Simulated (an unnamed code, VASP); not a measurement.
## ZrS in VASP and in the unnamed code

```
CELL_PARAMETERS angstrom
0.00000 2.62500 2.62500
2.62500 0.00000 2.62500
2.62500 2.62500 0.00000
ATOMIC_POSITIONS crystal
Zr 0.00000 0.00000 0.00000
S 0.50000 0.50000 0.50000
```

Alike in both runs: task relaxation of cell and atoms; functional BLYP; k mesh 9 × 9 × 9; occupations fermi-dirac, width 0.05 eV; no spin polarisation.

|  | VASP | unnamed code |
| --- | --- | --- |
| version | VASP 6.6.1 | unnamed code |
| potentials or method | VASP PAW PBE potentials, release 64 (Zr_sv, S) | unnamed-code PAW |
| plane-wave cutoff (eV) | 600 | 420 |
| valence electrons in the cell | 18 | 18 |

VASP gave:

```
gap on the k mesh at the Fermi level, each at its own relaxed structure (eV) : none
relaxed volume (Å³/atom)                                                     : 18.92
relaxed cell length with the largest relative difference (Å)                 : 3.768
energy change over the relaxation (meV/atom)                                 : -14
```

Question: Estimate the unnamed code's values.

Answer: gap on the k mesh at the Fermi level, each at its own relaxed structure (eV): none; relaxed volume (Å³/atom): 18.88; relaxed cell length with the largest relative difference (Å): 3.766; energy change over the relaxation (meV/atom): -13.

A gap of «none» marks a metal or a gap that the smearing closes.

Caveats: the bands computed are all filled at some k points, so no gap is given (VASP); the PAW data sets were made with another functional, which shifts forces and pressure a little (VASP); the plane-wave basis is chosen anew once the cell has moved, so the energies of steps on either side of that aren't comparable (unnamed code); the PAW data sets come from PBE, with cores solved anew for the run's functional, which leaves a small shift of forces and pressure (unnamed code). BLYP gives volumes clearly too large for solids. Zero-point motion and thermal expansion aren't in these numbers.

Cost of the runs:

- unnamed code: 5 s of wall time on 2 threads of an Arm Neoverse V1, started by `dft run input.yaml --threads 2 --pin off --max-ram 5632MiB --backend cpu --events-out ev --progress --plain --runs-dir out`.

Each run was timed once on a shared host, so it is rough. The unnamed code's time covers its whole relaxation, of 5 steps. The unnamed code was a development build. These times show the scale of the cost.
